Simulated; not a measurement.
# Equilibrium volume of SrCd by functional

```cif
data_structure
_symmetry_space_group_name_H-M 'Pm-3m'
_symmetry_Int_Tables_number 221
_cell_length_a 4.0356
_cell_length_b 4.0356
_cell_length_c 4.0356
_cell_angle_alpha 90.000
_cell_angle_beta 90.000
_cell_angle_gamma 90.000
_cell_volume 65.73
loop_
_atom_site_label
_atom_site_type_symbol
_atom_site_symmetry_multiplicity
_atom_site_Wyckoff_symbol
_atom_site_fract_x
_atom_site_fract_y
_atom_site_fract_z
_atom_site_occupancy
Sr1 Sr 1 b 0.50000 0.50000 0.50000 1
Cd1 Cd 1 a 0.00000 0.00000 0.00000 1
```

The runs use the primitive cell with vectors (4.036, 0.000, 0.000), (0.000, 4.036, 0.000), (0.000, 0.000, 4.036) Å, to which the k mesh refers.

The cell is the one relaxed in the Materials Project (mp-30496), not relaxed further here; entries there can be hypothetical.

All-electron LAPW, scalar-relativistic.

Sampling and basis: a Γ-centred 9×9×9 k mesh, Fermi–Dirac smearing of 0.05 eV, basis error target 0.5 meV/atom, no spin polarisation.

With r²SCAN, a Birch–Murnaghan fit over five volumes gives V0 = 32.97 Å³/atom, B0 = 27.3 GPa and B0′ = 4.22. At the listed cell (32.86 Å³/atom) the functionals give these pressures:

| functional | P (GPa) |
| --- | --- |
| r²SCAN | 0.09 |
| LDA | -2.68 |
| PBEsol | -1.14 |
| PBE | 0.64 |

(1) Taking the stiffness at this cell, B = B0 + B0′P = 27.7 GPa, to hold for all functionals, estimate each one's zero-pressure volume for this shape.

Answers

(1) Murnaghan's form from the cell, V0 = V (1 − B0′P/B)^(−1/B0′), gives PBEsol 31.63, PBE 33.67 Å³/atom, against 32.97 for r²SCAN; in length, PBEsol -1.4 %, PBE +0.7 % from r²SCAN. Each functional's own stiffness differs, by 20 to 30 % at times, and the shifts of volume are uncertain by as much. LDA lies too far from zero pressure for this estimate.

Cost: 8 timed runs behind this (inputs of 2 atoms) needed 6.3 to 19 s of wall time each (median 13 s), on one thread (processor not recorded). The program was a development build.
